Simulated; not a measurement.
**CdTe: how strain makes field gradients**

```yaml
crystal:
  lattice:
    - [4.63327, 0.00000, 0.00000]
    - [-2.31663, 4.01253, 0.00000]
    - [0.00000, 0.00000, 7.60243]
  atoms:
    - { symbol: Cd, position: [0.33333, 0.66667, 0.00036] }
    - { symbol: Cd, position: [0.66667, 0.33333, 0.50036] }
    - { symbol: Te, position: [0.33333, 0.66667, 0.37464] }
    - { symbol: Te, position: [0.66667, 0.33333, 0.87464] }
```

Atom numbers follow the list: Cd1, Cd2, Te3, Te4.

Structure from Materials Project entry mp-12779 (possibly hypothetical), not relaxed further.

Theory: DFT, PBE, all-electron PAW with datasets made for the crystal, scalar-relativistic.

Sampling and basis: a Γ-centred 8×8×4 k mesh, Fermi–Dirac smearing of 0.01 eV, cutoff 240 eV (chosen by the program for this cell), no spin polarisation.

The strain is applied along the Cartesian axes of the cell as listed (the other components stay zero). Fractional coordinates are held (clamped ions).

The columns are Cartesian components of the electric field gradient at the nuclei, in 10²¹ V/m².

No spin–orbit coupling: at heavy atoms the gradients can be off by tens of per cent for that reason.

Only quantities that a quadratic follows smoothly over the whole series are listed; rougher ones are left out.

| εzz | Vzz at Cd1 | Vzz at Te3 |
| --- | --- | --- |
| -0.0300 | -1.88 | -0.50 |
| -0.0200 | -1.21 | -0.02 |
| -0.0100 | -0.56 | 0.41 |
| 0.0000 | 0.07 | 0.81 |
| 0.0200 | 1.30 | 1.51 |
| 0.0300 | 1.88 | 1.81 |

Task: Fit the series and give the gradient–strain slopes.

Result: Least-squares fits y = p0 + p1 x + p2 x² to the rows give Vzz at Cd1: p1 = 62.7, p2 = -81; Vzz at Te3: p1 = 38.4, p2 = -170. The slopes p1 are in 10²¹ V/m² per unit strain, for clamped ions.

Task: One run, at εzz = 0.0100, is withheld. Predict its row.

Result: The fits give 0.69, 1.18; the run gave 0.69, 1.17.

Cost: 7 timed runs behind this (inputs of 4 atoms) took 18 to 47 s of wall time each (median 21 s), on one thread of Arm Neoverse V2 or Intel Xeon Platinum 8488C (Sapphire Rapids). Launch command: `dft run input.yaml --threads 1 --pin off --max-ram 4096MiB --backend cpu --events-out ev --progress --plain --runs-dir out`. The hosts were shared, and the program was a development build.
